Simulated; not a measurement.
Input and command of a plane-wave DFT calculation:

```yaml
crystal:
  lattice:
    - [3.8455650061, 0.0, 0.0]
    - [-1.9227825031, 3.3303569872, 0.0]
    - [0.0, 0.0, 37.6786881506]
  atoms:
    - { symbol: P, position: [0.6666666667, 0.3333333333, 0.0521666667] }
    - { symbol: Ga, position: [0.3333333333, 0.6666666667, 0.0313333333] }
    - { symbol: Ga, position: [0.6666666667, 0.3333333333, 0.1146666667] }
    - { symbol: P, position: [1.0, 0.0, 0.1355] }
    - { symbol: Ga, position: [1.0, 0.0, 0.198] }
    - { symbol: P, position: [0.6666666667, 0.3333333333, 0.3021666667] }
    - { symbol: P, position: [0.3333333333, 0.6666666667, 0.2188333333] }
    - { symbol: Ga, position: [0.3333333333, 0.6666666667, 0.2813333333] }
    - { symbol: Ga, position: [0.6666666667, 0.3333333333, 0.3646666667] }
    - { symbol: P, position: [1.0, 0.0, 0.3855] }
    - { symbol: Ga, position: [1.0, 0.0, 0.448] }
    - { symbol: P, position: [0.3333333333, 0.6666666667, 0.4688333333] }
    - { symbol: Ga, position: [0.6666666667, 0.3333333333, 0.9478333333] }
    - { symbol: P, position: [0.3333333333, 0.6666666667, 0.9686666667] }
    - { symbol: P, position: [0.6666666667, 0.3333333333, 0.8853333333] }
    - { symbol: Ga, position: [1.0, 0.0, 0.8645] }
    - { symbol: P, position: [1.0, 0.0, 0.802] }
    - { symbol: Ga, position: [0.6666666667, 0.3333333333, 0.6978333333] }
    - { symbol: Ga, position: [0.3333333333, 0.6666666667, 0.7811666667] }
    - { symbol: P, position: [0.3333333333, 0.6666666667, 0.7186666667] }
    - { symbol: P, position: [0.6666666667, 0.3333333333, 0.6353333333] }
    - { symbol: Ga, position: [1.0, 0.0, 0.6145] }
    - { symbol: P, position: [1.0, 0.0, 0.552] }
    - { symbol: Ga, position: [0.3333333333, 0.6666666667, 0.5311666667] }
basis:
  ecutwfc: 420
kpoints:
  mp_grid: { grid: [12, 12, 1] }
hamiltonian:
  xc: pbesol
scf:
  occupations: { method: gaussian, width: 0.05 }
output:
  forces: true
  stress: true
  eigenvalues: true
  populations: true
  write_density: true
  write_potential: true
  elf: true
  volumetric_format: npy
relax:
  adjacent_minimum: "off"
  f_tol: 0.02
  max_steps: 60
  cell: { fix: [a, b, alpha, beta, gamma], stress_tol: 0.1 }
```

```bash
dft run input.yaml --threads 2 --pin off --max-ram 5120MiB --backend cpu --events-out ev --progress --plain --runs-dir out
```

Processor: Arm Neoverse N1, 2 threads, on a host shared with other jobs.

Task: How long does it run, and how much memory does it take?

Result: About 13 min on 2 threads of Arm Neoverse N1 (shared host), peak memory 1.6 GiB. It solves 132 bands at 19 k points (the mesh reduced by the symmetry that the task leaves, which can be less than the crystal's) with about 9379 plane waves (on the last cell), in 29 SCF iterations over 4 ionic steps.
